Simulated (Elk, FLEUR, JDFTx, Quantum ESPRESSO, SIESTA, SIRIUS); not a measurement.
# KBr: programs and potentials compared

```
Br K
1.0
     0.00000    3.30000    3.30000
     3.30000    0.00000    3.30000
     3.30000    3.30000    0.00000
Br K
1 1
Cartesian
  3.3000 3.3000 3.3000
  0.0000 0.0000 0.0000
```

Alike in all runs: task equation of state; functional PBEsol; k mesh 7 × 7 × 7; occupations fermi-dirac, width 0.05 eV; no spin polarisation; no spin-orbit coupling.

| program and potentials | plane-wave cutoff (eV) | notes | equilibrium volume (Å³/atom) | bulk modulus (GPa) |
| --- | --- | --- | --- | --- |
| JDFTx, PseudoDojo-SR-PBEsol-0.4.1-standard with smoothed tails | 1007 | - | 35.11 | 15.4 |
| Elk, all-electron APW+lo, large basis | - | - | 35.13 | 15.4 |
| SIESTA, files PseudoDojo sr-pbesol-0.4.1-standard, DZP (energy shift 0.003 Ry; two zetas on semicore shells; d shell added on K) | - | atomic basis | 35.21 | 15.4 |
| FLEUR, all-electron, FLAPW | - | - | 35.13 | 15.4 |
| Quantum ESPRESSO, PseudoDojo 0.4.1 SR PBEsol standard | 1007 | - | 35.11 | 15.4 |
| SIRIUS, all-electron FP-LAPW, apw+lo standard | - | - | 35.12 | 15.2 |

The equilibrium volume spans 35.11 (Quantum ESPRESSO, PseudoDojo 0.4.1 SR PBEsol standard) to 35.21 Å³/atom (SIESTA, files PseudoDojo sr-pbesol-0.4.1-standard, DZP (energy shift 0.003 Ry; two zetas on semicore shells; d shell added on K)), with all-electron results at 35.12 to 35.13. The bulk modulus spans 15.2 (SIRIUS, all-electron FP-LAPW, apw+lo standard) to 15.4 GPa (FLEUR, all-electron, FLAPW), with all-electron results at 15.2 to 15.4. Rows in atomic bases carry the error of their basis and grid, which can be large.

The functional is the same throughout but for its coding, so the spread measures potentials, basis and numerics; runs on potential files found faulty are left out.

Wall times with 2 atoms in the input: PBEsol equation of state in Quantum ESPRESSO, 3.2 min on one thread, on Arm Neoverse V1 or Arm Neoverse V2. The hosts were shared, so the times are rough. Quantum ESPRESSO was version 7.5.
